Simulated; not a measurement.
A run of the program is set up as follows.

The input input.yaml:

```yaml
crystal:
  lattice:
    - [3.8004703723, 0.0, 0.0]
    - [-1.9002351861, 3.2913038887, 0.0]
    - [0.0, 0.0, 7.0790864]
  atoms:
    - { symbol: Te, position: [0.6666666667, 0.3333333333, 0.2265916] }
    - { symbol: Te, position: [0.3333333333, 0.6666666667, 0.7734084] }
    - { symbol: Si, position: [0.0, 0.0, 0.0] }
hamiltonian:
  xc: pbesol
  pseudopotentials: { kind: paw_fr }
magnetization:
  noncollinear: true
  spin_orbit: true
kpoints:
  mp_grid: { grid: [8, 8, 4] }
  band_path:
    path:
      - [[0.0, 0.0, 0.0], [0.5, 0.0, 0.0], [0.3333333333, 0.3333333333, 0.0], [0.0, 0.0, 0.0], [0.0, 0.0, 0.5], [0.5, 0.0, 0.5], [0.3333333333, 0.3333333333, 0.5], [0.0, 0.0, 0.5]]
      - [[0.5, 0.0, 0.5], [0.5, 0.0, 0.0]]
      - [[0.3333333333, 0.3333333333, 0.0], [0.3333333333, 0.3333333333, 0.5]]
    npoints: 14
scf:
  occupations: { method: fermi_dirac, width: 0.05 }
  n_extra_bands: 7
output:
  forces: true
  stress: true
  eigenvalues: true
  fatbands: false
```

Potentials or basis: built-in PAW.

Command:

```console
$ dft run input.yaml --threads 2 --pin off --max-ram 5632MiB --backend cpu --events-out ev --progress --plain --runs-dir out
```

Problem. What does it give for the pressure?

Solution. -1.3 GPa.

Problem. Predict the band gap on the k mesh.

Solution. None (metal or under the smearing width).

Problem. Estimate the largest force.

Solution. 0.105 eV/Å.

Levels at the corners of the path, in eV from the Fermi level:
```tsv
point	band 34	band 35	band 36	band 37	band 38	band 39
Γ	-0.50	0.17	0.17	0.89	0.89	2.89
M	-1.89	-0.59	-0.59	-0.11	-0.11	2.78
K	-1.86	-1.73	-1.73	0.28	0.28	4.79
Γ	-0.50	0.17	0.17	0.89	0.89	2.89
A	-0.47	0.22	0.22	1.67	1.67	2.79
L	-1.49	-0.74	-0.74	-0.50	-0.50	2.62
H	-1.20	-1.03	-1.03	0.98	0.98	3.37
A	-0.47	0.22	0.22	1.67	1.67	2.79
L	-1.49	-0.74	-0.74	-0.50	-0.50	2.62
M	-1.89	-0.59	-0.59	-0.11	-0.11	2.78
K	-1.86	-1.73	-1.73	0.28	0.28	4.79
H	-1.20	-1.03	-1.03	0.98	0.98	3.37
```

Caveat: this functional lacks dispersion, which binds the layers, so the pressure and a relaxed spacing across them are unreliable; the PAW data sets come from PBE, with cores solved anew for the run's functional, which leaves a small shift of forces and pressure.

Cost: the PBEsol band structure with spin-orbit coupling behind this (3 atoms in its input) took 51 s on 2 threads of AMD EPYC 7R43 (Zen 3), with a peak memory of 0.79 GiB. The host was shared with other jobs. The program was a development build.
